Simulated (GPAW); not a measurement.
TiAu:

```xyz
2
Lattice="3.2540 0.0000 0.0000 0.0000 3.2540 0.0000 0.0000 0.0000 3.2540" Properties=species:S:1:pos:R:3 pbc="T T T"
Au    0.0000    0.0000    0.0000
Ti    1.6270    1.6270    1.6270
```

Measurements of this composition are mostly on another form, of space group No. 51.

```yaml
Program: GPAW 26.7.0
Task: relaxation of cell and atoms
Functional: PBEsol
Dispersion: D4
Potentials_or_basis: PAW data sets generated in the run's folder for this functional
Cutoff: 600 eV
Basis: pw
k_mesh: 8 × 8 × 8
Occupations: fermi-dirac, width 0.05 eV
Spin: no spin polarisation
```

At the start: pressure -6.7 GPa; volume 17.23 Å³/atom.

Task: How do energy, volume and symmetry change on relaxing?

Result: Over 4 steps the energy falls by 14.2 meV/atom and the volume is 16.49 Å³/atom (-4.3 %); space group Pm-3m (No. 221, to 0.05 Å).

Step by step:
```csv
step,energy change (eV),largest force (eV/Å),pressure (GPa),volume (Å³)
1,0.0000,0.0000,-6.65,34.46
2,-0.0170,0.0000,-4.50,33.93
3,-0.0282,0.0000,0.31,32.91
4,-0.0284,0.0000,-0.01,32.97
```

Final structure:
```cif
data_structure
_symmetry_space_group_name_H-M 'P 1'
_symmetry_Int_Tables_number 1
_cell_length_a 3.2067
_cell_length_b 3.2067
_cell_length_c 3.2067
_cell_angle_alpha 90.000
_cell_angle_beta 90.000
_cell_angle_gamma 90.000
_cell_volume 32.97
loop_
_atom_site_label
_atom_site_type_symbol
_atom_site_fract_x
_atom_site_fract_y
_atom_site_fract_z
_atom_site_occupancy
Au1 Au 0.00000 0.00000 0.00000 1
Ti1 Ti 0.50000 0.50000 0.50000 1
```

Caveat: with these Cu and Au data sets, volumes or pressures lay over 1.5 % or 2 GPa off other programs in two to four cells of ten; the real-space grid changes only in steps as the cell moves; pairwise dispersion overbinds metals, which lowers pressure and volume.

The PBEsol+D4 cell relaxation behind this (2 atoms in its input) took 57 s of wall time on one thread of Arm Neoverse V2. The host was shared with other jobs, which can slow a run.
